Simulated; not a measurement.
BaO2: equation of state with PBE

BaO2:

```xyz
3
Lattice="-1.9008 1.9008 3.3893 1.9008 -1.9008 3.3893 1.9008 1.9008 -3.3893" Properties=species:S:1:pos:R:3 pbc="T T T"
Ba    0.0000    0.0000    0.0000
O     0.0000    0.0000    4.1302
O     0.0000    0.0000    2.6484
```

| Quantity | Value |
| --- | --- |
| Program | unnamed code |
| Task | equation of state |
| Functional | PBE |
| Potentials or basis | built-in PAW |
| Cutoff | 420 eV |
| Density cutoff | 1680 eV |
| k mesh | 10 × 10 × 10 |
| Occupations | fermi-dirac, width 0.05 eV |
| Spin | no spin polarisation |

```yaml
Equilibrium_volume: 16.89 Å³/atom
Bulk_modulus_at_fixed_shape_and_positions: 79 GPa
Pressure_derivative_of_the_bulk_modulus: 4.7
```

Energy against volume, from the lowest point:
```tsv
volume (Å³/atom)	energy (meV/atom)
15.348	41.65
15.674	24.84
16.001	12.76
16.328	4.86
16.654	0.76
16.981	0.00
17.307	2.27
```

All runs of the series together: 19 s on 2 threads of Arm Neoverse V1, with other jobs on the host.

Caveat: the cell was scaled at fixed shape and fractional positions, which overstates the stiffness of a crystal with free parameters, most of all of layers and chains. The run has no spin-orbit coupling, so splittings on Ba are missing.
